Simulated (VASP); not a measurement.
# Find the fault: GaAs, transport in the constant relaxation-time approximation

GaAs, F-43m (no. 216), 2 atoms in the cell. PBEsol, Boltzmann transport, constant relaxation time; PAW potentials As, Ga_d (PBE set).

The run ends normally, but its results are wrong: Seebeck coefficient under electron doping at 300 K -47.41 in place of -68.05 uV/K; Seebeck coefficient under hole doping at 300 K 232 in place of 293.4 uV/K; hole mobility at 300 K 52.2 in place of 56.6 cm^2/(V s).

The input:

INCAR:
```
ALGO = Normal
EDIFF = 1E-8
EFERMI = MIDGAP
ELPH_FERMI_NEDOS = 5
ELPH_ISMEAR = -24
ELPH_MODE = TRANSPORT
ELPH_NBANDS = 17
ELPH_SCATTERING_APPROX = CRTA
ELPH_SELFEN_CARRIER_DEN = -1e21 -1e20 -1e19 1e19 1e20 1e21
ELPH_SELFEN_TEMPS = 300 500 700 900
ENCUT = 460
GGA = PS
ISMEAR = 0
KPAR = 4
LASPH = True
LCHARG = False
LREAL = False
LWAVE = False
NELM = 100
PREC = Accurate
SIGMA = 0.01
TRANSPORT_NEDOS = 5
TRANSPORT_RELAXATION_TIME = 1E-14
```

KPOINTS:
```
Automatic mesh
0
Gamma
  6 6 6
  0 0 0
```

KPOINTS_ELPH:
```
Automatic mesh
0
Gamma
  20 20 20
  0 0 0
```

POSCAR:
```
GaAs
1.0
    0.0000000000      2.8268500000      2.8268500000
    2.8268500000      0.0000000000      2.8268500000
    2.8268500000      2.8268500000      0.0000000000
As Ga
1 1
Direct
    0.7500000000      0.7500000000      0.7500000000
    0.0000000000      0.0000000000      0.0000000000
```

Commands:
```
cat potpaw_PBE.64/As/POTCAR potpaw_PBE.64/Ga_d/POTCAR > POTCAR
mpirun -np 4 vasp_std > vasp.out
```

## Answer

Cause: too few points on the energy grid.

Changes that mend it:
```
- TRANSPORT_NEDOS = 5
- ELPH_FERMI_NEDOS = 5
+ TRANSPORT_NEDOS = 2001
+ ELPH_FERMI_NEDOS = 2001
```

The working inputs serve as the yardstick here. Their own meshes and cutoffs needn't be converged.

Time and hardware: 3 timed runs behind this (inputs of 2 atoms) needed 21 s to 28 min of wall time each, on 4 MPI ranks of AMD EPYC 9R45 (Zen 5). Of these: PBEsol relaxation, 28 min. The hosts were shared with other jobs, which can slow a run.
